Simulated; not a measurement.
Crystal: LuSb.

```
Lu Sb
1.0
     0.00000    3.03933    3.03933
     3.03933    0.00000    3.03933
     3.03933    3.03933    0.00000
Lu Sb
1 1
Direct
  0.00000 0.00000 0.00000
  0.50000 0.50000 0.50000
```

The cell is a database's computed one.

| Property | Result |
| --- | --- |
| Program | unnamed code |
| Task | relaxation of cell and atoms |
| Functional | PBEsol |
| Dispersion | D3(BJ) |
| Potentials or basis | built-in PAW |
| Cutoff | 420 eV (not typed: the program's choice for these potentials) |
| k mesh | 8 × 8 × 8 |
| Occupations | fermi-dirac, width 0.05 eV |
| Spin | no spin polarisation |

At the start: volume 28.08 Å³/atom.

Question: Where does the relaxation end?

Answer: It ends after 5 steps and the volume is 25.87 Å³/atom (-7.9 %); space group Fm-3m (No. 225, to 0.05 Å).

Step by step:
| step | energy change (eV) | largest force (eV/Å) | volume (Å³) |
| --- | --- | --- | --- |
| 1 | 0.0000 | 0.0000 | 56.15 |
| 2 | -0.0256 | 0.0000 | 48.45 |
| 3 | -0.0760 | 0.0000 | 52.12 |
| 4 | -0.0768 | 0.0000 | 51.74 |
| 5 | -0.0757 | 0.0000 | 51.74 |

Final structure:
```
Lu Sb
1.0
     0.00000    2.95761    2.95761
     2.95761    0.00000    2.95761
     2.95761    2.95761    0.00000
Lu Sb
1 1
Direct
  0.00000 0.00000 0.00000
  0.50000 0.50000 0.50000
```

Caveat: the plane-wave basis is chosen anew once the cell has moved, so the energies of steps on either side of that aren't comparable; pairwise dispersion overbinds metals, which lowers pressure and volume; the PAW data sets come from PBE, with cores solved anew for the run's functional, which leaves a small shift of forces and pressure.

Timing: the PBEsol+D3(BJ) cell relaxation behind this (2 atoms in its input) needed 6.7 s on 2 threads of AMD EPYC 7R43 (Zen 3), with a peak memory of 0.44 GiB. Command: `dft run input.yaml --threads 2 --pin off --max-ram 5632MiB --backend cpu --events-out ev --progress --plain --runs-dir out`. The host was shared, and the program was a development build.
